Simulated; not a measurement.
Relaxed bulk BaAl$_{2}$Si$_{2}$:

Space group I4/mmm (No. 139). a = 4.244 Å, b = 4.244 Å, c = 11.832 Å, α = 90.00°, β = 90.00°, γ = 90.00°
| atom | site | symmetry | x | y | z |
| --- | --- | --- | --- | --- | --- |
| Ba | 2a | 4/mmm | 0.0000 | 0.0000 | 0.0000 |
| Al | 4d | -4m2 | 0.5000 | 0.0000 | 0.2500 |
| Si | 4e | 4mm | 0.0000 | 0.0000 | 0.3698 |

Miller indices refer to the conventional cell of I4/mmm (No. 139), a = 4.244 Å, b = 4.244 Å, c = 11.832 Å, α = 90.00°, β = 90.00°, γ = 90.00°.

The (001) slab of 8 planes, 10.3 Å thick with 15 Å of vacuum as cut; outer planes Si (top) and Ba (bottom).

All numbers below come from DFT PBEsol, scalar-relativistic, plane waves, PAW. Plane waves to 420 eV, a k mesh through Γ of 8×8×1 on the computed 10-atom cell and Gaussian smearing (0.10 eV); no spin polarisation. A dipole correction removes the field between periodic images along c.

Results for the relaxed slab:

For the relaxed slab, the surface energy (mean of both faces) is 0.88 J/m² and the work function is 5.04 eV (top), 2.27 eV (bottom). The dipole of the slab along +c, per cell is -0.28 e·Å.

Relaxation lowers the energy by 0.106 J/m² a face; the largest move is 0.308 Å.

```csv
plane (bottom to top),atoms,"spacing to next, bulk (Å)",relaxed (Å),change (%)
1,Ba,1.540,1.281,-16.8
2,Si,1.418,1.455,+2.6
3,Al2,1.418,1.448,+2.1
4,Si,1.540,1.485,-3.6
5,Ba,1.540,1.208,-21.6
6,Si,1.418,1.568,+10.6
7,Al2,1.418,1.351,-4.7
8,Si,,,
```

Spin-orbit coupling is left out, which matters for the bands of heavy elements. In some of the runs charge leaks into the vacuum, so their work functions can be off.

Wall time of the runs, where recorded: PBEsol single point (2 runs, 5 to 10 atoms), 13 to 38 s each; PBEsol cell relaxation (5 atoms), 45 s; PBEsol relaxation (10 atoms), 2.9 min. They ran on one thread (processor not recorded). Launch command: `dft run input.yaml --threads 1 --pin off --max-ram 3072MiB --backend cpu --events-out ev --progress --plain --runs-dir out`. The times give a sense of scale, and aren't a controlled comparison. The program was a development build.
